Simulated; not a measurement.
**CaHCl under changes of volume**

One of the cells (16.958 Å³/atom); the others are scaled copies at fixed shape and fractional positions:

```xyz
6
Lattice="3.8510 0.0000 0.0000 0.0000 3.8510 0.0000 0.0000 0.0000 6.8610" Properties=species:S:1:pos:R:3 pbc="T T T"
Ca    1.9255    0.0000    5.8593
Ca    0.0000    1.9255    1.0017
Cl    1.9255    0.0000    2.0926
Cl    0.0000    1.9255    4.7684
H     1.9255    1.9255    0.0000
H     0.0000    0.0000    0.0000
```

| Quantity | Value |
| --- | --- |
| Program | unnamed code |
| Functional | PBE |
| Potentials or basis | built-in PAW |
| Cutoff | 420 eV (not typed: the program's choice for these potentials) |
| k mesh | 7 × 7 × 4 |
| Occupations | fermi-dirac, width 0.05 eV |
| Spin | no spin polarisation |

| volume (Å³/atom) | energy over the lowest point (meV/atom) | pressure (GPa) | gap on the mesh (eV) | largest force (eV/Å) |
| --- | --- | --- | --- | --- |
| 15.941 | 52.93 | 7.7 | 4.21 | 1.391 |
| 16.280 | ? | ? | ? | ? |
| 16.619 | 25.88 | 5.1 | 4.30 | 1.223 |
| 16.958 | 16.21 | 4.0 | 4.34 | 1.145 |
| 17.298 | 8.81 | 3.0 | 4.37 | 1.070 |
| 17.637 | 3.46 | 2.1 | 4.40 | 1.000 |
| 17.976 | 0.00 | 1.2 | 4.43 | 0.932 |

Problem. What does the run at 16.280 Å³/atom give?

Solution. Energy over the lowest point 38.04 meV/atom; pressure 6.4 GPa; gap on the mesh 4.26 eV; largest force 1.305 eV/Å.

Worked out: A Birch-Murnaghan fit of order 3 (a polynomial in V^(-2/3)) to the other rows has no minimum within the range. It gives 38.03 meV/atom at 16.280 Å³/atom, against the run's 38.04, and -dE/dV = 6.4 GPa, against 6.4. A parabola through the other rows of the gap, of slope 2.14 eV per unit of ln V (its deformation potential) there, gives 4.26 eV, against the run's 4.26.

Energies are extrapolated to zero smearing.

Caveats: odd divisions of the mesh miss points on the zone boundary, where band edges often lie, so the gap on the mesh can be too wide; forces of over 1 eV/Å show positions far from the minimum, so gaps and moduli don't describe the material at rest (some runs).

A mesh can miss the band edges.

Timing: 7 timed runs behind this (PBE single point; inputs of 6 atoms) took 2.3 to 3.1 s of wall time each (median 2.4 s), on 2 threads of Arm Neoverse V1. Launch command: `dft run input.yaml --threads 2 --pin off --max-ram 5120MiB --backend cpu --events-out ev --progress --plain --runs-dir out`. The hosts were shared, and the program was a development build.
